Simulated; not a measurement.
## Ni$_{3}$Pt: pressure against volume

Ni$_{3}$Pt, Pm-3m, a = 3.623 Å. The structure is a Materials Project entry; whether it is the stable form wasn't checked. The program: r2SCAN, PAW, 500 eV, Γ-centred 12×12×12 mesh on 4 atoms, Gaussian smearing 0.10 eV; collinear spin, largest moment 0.9 μB. Symmetry fixes shape and atoms, so the cell is only scaled; pressure is positive in compression.

| V (Å³/atom) | P (GPa) |
| --- | --- |
| 11.174 | ? |
| 11.531 | 7.42 |
| 11.888 | 0.00 |
| 12.244 | -6.18 |
| 12.601 | -11.30 |

Q: Take V0 = 11.888 Å³/atom, fit the third-order Birch–Murnaghan form to the other rows, and predict the missing pressure.

A: With the Eulerian strain f = ½[(V0/V)^(2/3) − 1] and y = P/[3f(1 + 2f)^(5/2)], the form is the line y = B0 + 1.5 B0 (B0′ − 4) f. Rows (f, y): 0.01027, 228.9; -0.00974, 222.2; -0.01904, 218.0. Means f = -0.006170, y = 223.03; Σ(Δf)² = 0.0004487, ΣΔfΔy = 0.1642; the slope is their ratio. y = 225.3 + 366.0 f GPa, so B0 = 225.3 GPa and B0′ = 4 + 2 × (366.0)/(3 × 225.3) = 5.08. At V = 11.174, f = 0.02108, y = 233.02 and P = 16.34 GPa. The run gave 16.28 GPa, so the fit is 0.06 GPa too high, a small miss on the scale of the series. The form still works here, 33 % of the fitted range beyond its end.

The state reached may not be the lowest one. Spin–orbit coupling is left out, which can shift energies with elements as heavy as these.

Cost: 5 runs of about 25 core-minutes in all, on Arm Neoverse N1 (shared hosts).